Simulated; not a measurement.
The system is Al2O3.

```xyz
10
Lattice="4.8356 -2.7522 0.0000 4.8356 2.7522 0.0000 0.0000 0.0000 4.9245" Properties=species:S:1:pos:R:3 pbc="T T T"
Al    1.6262    0.8834    4.5885
Al    8.0449    0.8834    4.5885
Al    1.6262   -0.8834    2.1263
Al    8.0449   -0.8834    2.1263
O     4.8356    1.5462    2.4088
O     2.1384    0.6608    2.8933
O     7.5327    0.6608    2.8933
O     2.1384   -0.6608    0.4310
O     7.5327   -0.6608    0.4310
O     4.8356   -1.5462    4.8711
```

Measurements of this composition are mostly on another form, of space group No. 167.

Below is the output of the program for this cell. Logs are shortened: lines on timing, memory, paths and dates and some standing lists are left out, and cuts for length are marked.

```text
Warning: RAYON_NUM_THREADS=4 ignored (pool sized by the plan → 4); use --threads N
Engine: dft, aarch64-unknown-linux-gnu
Pseudopotentials: kind: paw
Pseudopotential: Al, paw, valence charge 3, recommended cutoff 420 eV (normal), Al.paw
Pseudopotential: O, paw, valence charge 6, recommended cutoff 420 eV (normal), O.paw
Functional definition: PBE
  parameter kappa = 0.804
  parameter beta = 0.06672455060314922
  exchange = pbe_x(kappa = kappa, mu = beta*pi^2/3)
  correlation = pbe_c(beta = beta)
Crystal: 10 atoms, lattice volume = 131.074 Å³
Basis set: ecut = 500 eV, 3315 PW (Γ), exchange–correlation on 90×90×72 points (8 copies of the dense FFT grid, shifted against one another)
Bands: 34, of which v1, the nominal top of the filled ones, is band 24 counted from 1 (23 counted from 0)
Symmetry: 4 space group operations
Space group: Cmc21 (ITA 36), of the structure as read, at distance tolerance 5.1e-5 Å
k-points: 52 of 216 (time reversal used)
Non-local potential: Al, projectors of the file, l = 0: 2, l = 1: 2, l = 2: 1
Non-local potential: O, projectors of the file, l = 0: 2, l = 1: 2, l = 2: 1
PAW form: soft (Blöchl's): semilocal exchange-correlation on the pseudo side does not see the compensation charge
PAW one-centre angular grid: Al, 110 points (default); XC on 64 Gauss nodes
PAW one-centre angular grid: O, 110 points (default); XC on 64 Gauss nodes
Initial density: superposition of atomic densities (neutral atoms: chi_scale 0, normalization atom), corrected by the library's trained network
Initial wavefunctions: pseudopotential atomic-orbital guess
Functional: x = pbe(κ = 0.804, μ = 0.2195149727645171), c = pbe(β = 0.06672455060314922)
SCF iter   1: F=—  HF=-5569.133536 eV  |F-HF|=—  |Δ(HF+E_count)|=         —  Δρ=1.75e-3  dr2=1.82e-3  ethr=1.77e-3  ⟨swp⟩=6.7  Hψ=9132  notcnv=0  defer=38
preconditioner: auto → Resta (q_TF=auto, 2.308 Å⁻¹)  ε∞=3.1  [insulator: Δε(μ)=4.376 eV  Ē_g=15.572 eV  σ=0.050 eV  W_gap=1.00  n_scr=26 (ndim 8)  ℏωp=22.5 eV  f_vac=0.123  D(μ)=0.00/eV (n_scr^D=0)  ε∞_Penn≈3.1]
SCF iter   2: F=—  HF=-5569.134788 eV  |F-HF|=—  |Δ(HF+E_count)|=   1.25e-3  Δρ=8.36e-4  dr2=6.25e-4  ethr=3.80e-6  ⟨swp⟩=2.1  Hψ=3210  notcnv=0  defer=88
SCF iter   3: F=—  HF=-5569.135302 eV  |F-HF|=—  |Δ(HF+E_count)|=   5.14e-4  Δρ=4.18e-4  dr2=1.83e-4  ethr=1.30e-6  ⟨swp⟩=2.9  Hψ=2730  notcnv=0  defer=19
automatic band count: iteration 3 solves 32 bands in place of 34: the levels show a gap, and the empty bands left out lie too high to hold charge; the band table lists the bands solved (type scf.n_extra_bands for more)
SCF iter   4: F=—  HF=-5569.135608 eV  |F-HF|=—  |Δ(HF+E_count)|=   3.06e-4  Δρ=9.15e-5  dr2=1.00e-5  ethr=3.81e-7  ⟨swp⟩=2.0  Hψ=2623  notcnv=0  defer=19
SCF iter   5: F=—  HF=-5569.135735 eV  |F-HF|=—  |Δ(HF+E_count)|=   1.27e-4  Δρ=3.05e-5  dr2=1.04e-6  ethr=2.09e-8  ⟨swp⟩=2.0  Hψ=2850  notcnv=0  defer=19
SCF iter   6: F=—  HF=-5569.135736 eV  |F-HF|=—  |Δ(HF+E_count)|=   7.07e-7  Δρ=2.95e-5  dr2=9.01e-7  ethr=2.16e-9  ⟨swp⟩=2.1  Hψ=2786  notcnv=0  defer=19
SCF iter   7: F=-5569.135736 eV  HF=-5569.135736 eV  |F-HF|=1.12e-8  |Δ(HF+E_count)|=   1.46e-7  Δρ=4.65e-6  dr2=2.10e-8  ethr=2.08e-10  ⟨swp⟩=6.2  Hψ=8015  notcnv=0
SCF 1 converged in 7 iterations: F = -5569.135736 eV  dr2 = 2.10e-8
  greatest PAW one-centre occupation: 0.861 electrons in one spin orbital (limit 2), on the O atom at site 9 (counted from 0), in its partial waves of l = 0
SCF converged after 7 iterations
Free energy (F): -5569.135736 eV
Harris-Foulkes:  -5569.135736 eV  (|F-HF|=1.12e-8)
Internal energy: -5569.135736 eV  (E = F + TS)
E sigma→0 (E₀):  -5569.135736 eV
Fermi energy:    4.989424 eV
--- Per-component energies (eV) ---
  E_band       = -175.490266
  E_kinetic    = 1170.777425
  E_local      = -2956.623484  (includes V_loc(G=0)·N_el)
  E_nonlocal   = 329.570901
  E_hartree    = 1102.422659
  E_xc         = -607.821704
  E_vxc        = -688.429552  (∫ρ·V_xc dr)
  E_paw        = -2824.157666  (= ΣΔE_a)
  E_vpaw       = -235.641803  (= ΣTr[D̂ρ^β])
  E_aug_tail   = 0.006110  (compensation charges beyond the density's cutoff)
  E_ewald      = -1783.309977
  E_smearing   = -0.000000  (= −TS)
  E_closure    = -0.000000  (closes the sum)
  Σ components = -5569.135736   (vs F -5569.135736, Δ=0.00e0)
--- Forces (eV/Å), atoms counted from 1 ---
  atom   1  Al    -0.08027794     0.02562261    -0.02556732
  atom   2  Al     0.08027794     0.02562261    -0.02556732
  atom   3  Al    -0.08027794    -0.02562261    -0.02556732
  atom   4  Al     0.08027794    -0.02562261    -0.02556732
  atom   5  O      0.00000000    -0.14121759     0.10074608
  atom   6  O     -0.00120963     0.01045489    -0.02480191
  atom   7  O      0.00120963     0.01045489    -0.02480191
  atom   8  O     -0.00120963    -0.01045489    -0.02480191
  atom   9  O      0.00120963    -0.01045489    -0.02480191
  atom  10  O      0.00000000     0.14121759     0.10074608
  max |Σ_I F_I| component: 1.52e-5 eV/Å
--- Stress (GPa, compression-positive) ---
        4.642390       0.000000       0.000000
        0.000000       4.556235       0.000000
        0.000000       0.000000       4.717707
  P = ⅓ Tr σ = 4.6388 GPa (46.388 kbar)
--- Band table (eV; the first three rows and the last of 52) ---
  k-point 0: bands = ["-15.8970", "-14.7690", "-14.7425", "-14.6303", "-13.0579", "-13.0252", "-3.3865", "-3.1200", "-3.1098", "-1.8251", "-1.4815", "-1.3071", "-0.3924", "-0.3729", "-0.1964", "0.1979", "1.0074", "1.0480", "1.1880", "1.2907", "1.8724", "2.2493", "2.6782", "2.7208", "7.0738", "11.4077", "11.5729", "11.8907", "12.0703", "12.2640", "12.7676", "12.8410"]
  k-point 1: bands = ["-15.8307", "-14.8345", "-14.7570", "-14.6367", "-13.0534", "-13.0239", "-3.2981", "-3.2695", "-3.1699", "-1.7192", "-1.2707", "-1.2029", "-0.4472", "-0.2984", "-0.2478", "-0.0107", "1.0352", "1.0436", "1.1197", "1.1674", "1.9776", "2.2382", "2.6587", "2.6911", "7.4568", "11.3748", "11.5477", "11.5902", "11.7942", "12.3311", "12.4404", "12.6652"]
  k-point 2: bands = ["-15.6431", "-15.0720", "-14.7261", "-14.6565", "-13.0425", "-13.0240", "-3.5648", "-3.5258", "-2.5717", "-1.4628", "-1.2247", "-0.8815", "-0.6248", "-0.6001", "-0.3811", "-0.0412", "0.9978", "1.0072", "1.0552", "1.0850", "2.1699", "2.2596", "2.6154", "2.6194", "8.3754", "10.5747", "11.0758", "11.3347", "11.6934", "12.1646", "12.1830", "12.9171"]
  k-point 51: bands = ["-15.3125", "-15.3125", "-14.7058", "-14.7058", "-13.1176", "-13.1176", "-3.3051", "-3.3051", "-2.0146", "-2.0146", "-0.8611", "-0.8611", "-0.5437", "-0.5437", "-0.2598", "-0.2598", "0.3632", "0.3632", "1.3602", "1.3602", "1.9957", "1.9957", "2.4904", "2.4904", "10.4578", "10.4578", "10.8608", "10.8608", "11.3222", "11.3222", "12.6444", "12.6444"]
```

Question: Write the input and the command behind it.

Answer: Single point with PBE, no spin polarisation. The files as run (others can give the same):

input.yaml
```yaml
crystal:
  lattice:
    - [4.83555843, -2.75216853, 0.0]
    - [4.83555843, 2.75216853, 0.0]
    - [0.0, 0.0, 4.92453293]
  atoms:
    - { symbol: Al, position: [0.00767102, 0.32863678, 0.93177223] }
    - { symbol: Al, position: [0.67136322, 0.99232898, 0.93177223] }
    - { symbol: Al, position: [0.32863678, 0.00767102, 0.43177223] }
    - { symbol: Al, position: [0.99232898, 0.67136322, 0.43177223] }
    - { symbol: O, position: [0.21910179, 0.78089821, 0.4891512] }
    - { symbol: O, position: [0.10106287, 0.34116399, 0.58752217] }
    - { symbol: O, position: [0.65883601, 0.89893713, 0.58752217] }
    - { symbol: O, position: [0.34116399, 0.10106287, 0.08752217] }
    - { symbol: O, position: [0.89893713, 0.65883601, 0.08752217] }
    - { symbol: O, position: [0.78089821, 0.21910179, 0.9891512] }
hamiltonian:
  xc: pbe
  pseudopotentials: { kind: paw }
kpoints:
  mp_grid: { grid: [6, 6, 6] }
scf:
  occupations: { method: fermi_dirac, width: 0.05 }
basis:
  ecutwfc: "500 eV"
output:
  forces: true
  stress: true
  eigenvalues: true
```

Potentials or basis: built-in PAW.
Command:
```console
$ dft run input.yaml --threads 4 --pin off --max-ram 11264MiB --backend cpu --events-out ev --progress --plain --runs-dir out
```

Time and hardware: the PBE single point behind this (10 atoms in its input) took 4.8 s on 4 threads of Arm Neoverse V2, with a peak memory of 0.54 GiB. The host was shared with other jobs. The program was a development build.
